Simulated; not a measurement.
## Barrier of one jump, N in P

The calculation used an electronic-structure code, DFT PBE+D3(BJ), scalar-relativistic, plane waves, PAW. Run with 420 eV cutoff, 4×4×4 k-mesh, shifted by half a step, Gaussian smearing of 0.10 eV, no spin polarisation.

Host crystal, relaxed:

```xyz
4
Lattice="1.6613 -5.0958 0.0000 1.6613 5.0958 0.0000 0.0000 0.0000 4.1669" Properties=species:S:1:pos:R:3 pbc="T T T"
P     1.6613    4.0116    3.8673
P     1.6613   -1.0842    2.3830
P     1.6613   -4.0116    0.2996
P     1.6613    1.0842    1.7838
```

In a supercell of 24 host sites, interstitial N hops to an equivalent place, moving 0.95 Å between the relaxed ends. Climbing-image nudged elastic band at fixed cell with images 0 (start) to 6 (end), the path measured over all atoms, converged to 0.05 eV/Å; the order of the saddle wasn't checked, and the small cell leaves errors of about a tenth of an eV.

Supercell rows in host cell vectors: 2 1 -1; -2 -1 -1; 1 2 1. N was set at (0.000, 0.000, 0.500) of the host cell.

At the relaxed start N has 1 P at 1.60 Å, 1 P at 1.65 Å, 1 P at 2.59 Å, 1 P at 2.64 Å, 1 P at 3.06 Å, 1 P at 3.13 Å, 1 P at 3.14 Å.

A cell with an odd number of electrons and no spin polarisation is a metal by construction and may be lower with spin.

How high is the barrier, and where does the atom pass?

0.07 eV at image 3, where N has 2 P at 1.61 Å, 2 P at 2.79 Å, 2 P at 2.81 Å.

Cost: 1 run of about 44 core-minutes, on Oxide Virtual Turin-like Processor (Zen 5) (shared hosts).